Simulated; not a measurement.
Pa, one cell by several methods

```
Pa
1.0
    -1.94338    1.94338    1.60008
     1.94338   -1.94338    1.60008
     1.94338    1.94338   -1.60008
Pa
1
Cartesian
  0.0000 0.0000 0.0000
```

The cell is COD entry 1537782, as deposited and not checked against the literature; nothing was relaxed. The listed cell was then made from it by scaling, straining or moving an atom.

Semilocal functionals without a Hubbard term describe localised f shells poorly; where the shell is localised, the real material differs.

No spin–orbit coupling, which matters for the heavy atoms here.

Methods: DFT, PBE, PAW with the program's default frozen-core files, scalar-relativistic; DFT, PBE, all-electron PAW with datasets made for the crystal, scalar-relativistic; DFT, PBE, all-electron LAPW, scalar-relativistic.

For PAW: a Γ-centred 13×13×13 k mesh, Fermi–Dirac smearing of 0.05 eV, cutoff 420 eV, no spin polarisation. The crystal-made all-electron datasets (AE datasets) take a cutoff of 300 eV at this cell. LAPW targets a basis error of 0.5 meV/atom. The runs share mesh, smearing and spin set-up. Plane-wave (PAW) pressures include the program's estimate of the Pulay term.

Stress and pressure are positive in compression.

The change that made this cell: volume scaled by 0.96.

No spin–orbit coupling: at heavy atoms the gradients can be off by tens of per cent for that reason.

In a metal, gradients converge slowly with the k mesh: the values move by tens of per cent from one mesh to another, at times in sign, so only the comparison on one mesh counts.

```
                            quantity    PAW  AE datasets  LAPW
                      pressure (GPa)   2.38         2.44  2.44
                     stress xx (GPa)   3.13         3.20  3.20
                     stress zz (GPa)   0.88         0.91  0.91
field gradient Vzz at Pa (10²¹ V/m²)  22.01        21.40     –
```

PAW's pressure differs from the LAPW value by -0.06 GPa.

Time and hardware: 3 timed runs behind this took 4.1 to 26 s of wall time each, on one thread of Intel Xeon Platinum 8488C (Sapphire Rapids), where recorded. Launch command of the longest: `dft run input.yaml --threads 1 --pin off --max-ram 2048MiB --backend cpu --events-out ev --progress --plain --runs-dir out`. Some hosts were shared, so the times are rough. The program was a development build.
